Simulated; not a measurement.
Relax this structure to zero stress and force, keeping its symmetry:

```
Na H F
1.0
     1.73763    1.00322    4.60764
    -1.73763    1.00322    4.60764
     0.00000   -2.00644    4.60764
Na H F
1 1 2
Direct
  0.00000 0.00000 0.00000
  0.50000 0.50000 0.50000
  0.41726 0.41726 0.41726
  0.58274 0.58274 0.58274
```

All numbers below come from an electronic-structure code, DFT PBE, scalar-relativistic, plane waves, PAW.

Plane waves to 420 eV, a k mesh through Γ of 9×9×9 on the computed 4-atom cell and Gaussian smearing (0.02 eV); no spin polarisation.

Q: What does it relax to?

A: The volume goes up by 0.44 Å³/atom to 12.48 Å³/atom, and the energy falls by 1.6 meV/atom. Final structure:
```
CELL_PARAMETERS angstrom
1.76544 1.01928 4.62511
-1.76544 1.01928 4.62511
0.00000 -2.03856 4.62511
ATOMIC_POSITIONS crystal
Na 0.00000 0.00000 0.00000
H 0.50000 0.50000 0.50000
F 0.41735 0.41735 0.41735
F 0.58265 0.58265 0.58265
```

Timing: the PBE cell relaxation behind this (4 atoms in its input) needed 23 s on one thread (processor not recorded). The program was a development build.
